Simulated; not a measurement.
Input of a run:

File input.yaml:

```yaml
crystal:
  lattice:
    - [1.8650761316, 1.0768022066, 7.964775]
    - [-1.8650761316, 1.0768022066, 7.964775]
    - [0.0, -2.1536044133, 7.964775]
  atoms:
    - { symbol: Cs, position: [0.83316, 0.83316, 0.83316] }
    - { symbol: Ti, position: [0.00247867, 0.00247867, 0.00247867] }
    - { symbol: S, position: [0.39182367, 0.39182367, 0.39182367] }
    - { symbol: S, position: [0.61253733, 0.61253733, 0.61253733] }
hamiltonian:
  xc: pbe
  pseudopotentials: { kind: paw }
  dispersion: d3bjatm
kpoints:
  mp_grid: { grid: [8, 8, 8] }
scf:
  occupations: { method: fermi_dirac, width: 0.05 }
output:
  forces: true
  stress: true
  eigenvalues: true
  write_density: true
  write_potential: true
  elf: true
  volumetric_format: npy
relax:
  f_tol: 0.01
  max_steps: 40
  cell: { stress_tol: 0.05 }
```

Potentials or basis: built-in PAW.

Launch:

```console
$ dft run input.yaml --threads 2 --pin off --max-ram 5632MiB --backend cpu --events-out ev --progress --plain --runs-dir out
```

Question: What does it give for the relaxed cell?

Answer: a = 8.216 Å, b = 8.216 Å, c = 8.216 Å, α = 25.42°, β = 25.42°, γ = 25.42°.

Question: What does it give for the space group after relaxing (to 0.05 Å)?

Answer: R3m (No. 160).

The path:
```csv
step,energy change (eV),largest force (eV/Å),volume (Å³)
1,0.0000,0.0233,95.97
2,-0.0643,0.2954,89.94
3,-0.0646,0.2759,89.34
4,-0.0711,0.0039,90.03
5,-0.0711,0.0013,89.95
6,-0.0709,0.0012,89.95
```

Caveat: the plane-wave basis is chosen anew once the cell has moved, so the energies of steps on either side of that aren't comparable; pairwise dispersion overbinds metals, which lowers pressure and volume. Spin-orbit coupling is left out, which matters for the levels of Cs.

The run behind this (4 atoms in its input) needed 62 s of wall time on 2 threads of Arm Neoverse V1, with a peak memory of 0.45 GiB. The host was shared with other jobs. The program was a development build.
